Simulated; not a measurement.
The system is PtSe2 (Sudovikovite).

```
Pt Se
1.0
     3.72400    0.00000    0.00000
    -1.86200    3.22508    0.00000
     0.00000    0.00000    5.06200
Pt Se
1 2
Cartesian
  0.0000 0.0000 0.0000
  1.8620 1.0750 3.7965
  0.0000 2.1501 1.2655
```

* Program: an electronic-structure code
* Task: relaxation of cell and atoms
* Functional: LC-wPBE
* Potentials or basis: built-in PAW
* Cutoff: 420 eV (not typed: the program's choice for these potentials)
* k mesh: 4 × 4 × 3
* Occupations: fermi-dirac, width 0.05 eV
* Spin: no spin polarisation

At the start: volume 20.27 Å³/atom.

Question: How do energy, volume and symmetry change on relaxing?

Answer: It ends after 12 steps and the volume is 23.61 Å³/atom (+16.5 %); space group P-3m1 (No. 164, to 0.05 Å).

Step by step:
| step | energy change (eV) | largest force (eV/Å) | volume (Å³) |
| --- | --- | --- | --- |
| 1 | 0.0000 | 0.4994 | 60.80 |
| 2 | -0.0255 | 0.8097 | 62.72 |
| 3 | -0.0760 | 0.1208 | 63.64 |
| 4 | -0.0938 | 0.0782 | 65.12 |
| 5 | -0.0977 | 0.0347 | 66.76 |
| 6 | -0.0977 | 0.0008 | 66.80 |
| 7 | -0.1040 | 0.0026 | 66.80 |
| 8 | -0.1067 | 0.0023 | 67.93 |
| 9 | -0.1083 | 0.0162 | 69.83 |
| 10 | -0.1084 | 0.0012 | 70.30 |
| 11 | -0.1083 | 0.0029 | 70.82 |
| 12 | -0.1094 | 0.0025 | 70.82 |

Final structure:
```xyz
3
Lattice="3.6439 0.0000 0.0000 -1.8219 3.1557 0.0000 0.0000 0.0000 6.1590" Properties=species:S:1:pos:R:3 pbc="T T T"
Pt    0.0000    0.0000    0.0000
Se    1.8219    1.0519    4.8621
Se    0.0000    2.1038    1.2969
```

Caveat: the k mesh is coarse (spacing up to 0.49 Å⁻¹), so the values aren't converged, least of all with exact exchange; the volume moved by over 15 %; the plane-wave basis is chosen anew once the cell has moved, so the energies of steps on either side of that aren't comparable; the volume moved by +16 % from the deposited cell, more than functionals usually miss; the PAW data sets come from PBE, with cores solved anew for the run's functional, which leaves a small shift of forces and pressure.

Cost: the LC-wPBE cell relaxation behind this (3 atoms in its input) took 3.4 min on 2 threads of AMD EPYC 7B13 (Zen 3), with a peak memory of 1.2 GiB. The command was `dft run input.yaml --threads 2 --pin off --max-ram 5632MiB --backend cpu --events-out ev --progress --plain --runs-dir out`. The host was shared with other jobs. The program was a development build.
